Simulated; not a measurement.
Band alignment of van der Waals layers

Plane-wave DFT, PBE (D3 dispersion in the geometry where needed), scalar-relativistic PAW potentials, cutoff 420 eV, no spin-orbit coupling; no spin polarisation. Each layer was relaxed alone in vacuum; layers built from a prototype may never have been made or may have a lower form. Levels count down from the vacuum level.

| layer | valence top (eV) | conduction bottom (eV) |
| --- | --- | --- |
| SnO (P4/nmm as a slab) | 5.40 | 2.36 |
| HfS₂ (P-3m1 as a slab, built from a prototype) | 6.34 | 5.13 |
| GeS (Pmn2_1 as a slab, built from a prototype) | 4.87 | 3.28 |
| ZrS₂ (P-3m1 as a slab) | 6.40 | 5.30 |

Problem. Line the vacuum levels up. What type is each pair, where do electrons and holes collect, and what gap is left across the pair?

Solution.
| pair | type | electrons | holes | highest valence top to lowest conduction bottom (eV) |
| --- | --- | --- | --- | --- |
| SnO / HfS₂ | II (staggered) | HfS₂ | SnO | 0.27 |
| SnO / GeS | I (straddling) | GeS | GeS | 1.59 |
| SnO / ZrS₂ | II (staggered) | ZrS₂ | SnO | 0.10 |
| HfS₂ / GeS | III (broken) | HfS₂ | GeS | -0.26 |
| HfS₂ / ZrS₂ | II (staggered), close call | ZrS₂ | HfS₂ | 1.04 |
| GeS / ZrS₂ | III (broken) | ZrS₂ | GeS | -0.43 |

Electrons fall to the conduction band that lies deepest under vacuum, holes rise to the shallowest valence band. Type II parts the carriers (detectors, tunnel transistors once the gap left is small), type I gathers them (emitters), and in type III charge moves over until a dipole builds up, so the rule fails there. It holds best for weak coupling; no stack was computed, and quasiparticle corrections widen the gap of a free layer by about 1 eV or more. That can turn type III into II. A close call has an offset or a gap across the pair under 0.1 eV in size, or puts a carrier in the layer whose edges move out most (as a rule the one with the wider gap) by a margin that the corrections can undo; such pairs can change type.

Spin-orbit coupling, left out, can lift the valence top by a tenth of an eV or more in selenides, tellurides and layers of other heavy elements.

Cost: about 4.5 core-minutes for the runs cited, on Intel Xeon 6975P-C (Granite Rapids), AMD EPYC 7R43 (Zen 3) (shared hosts).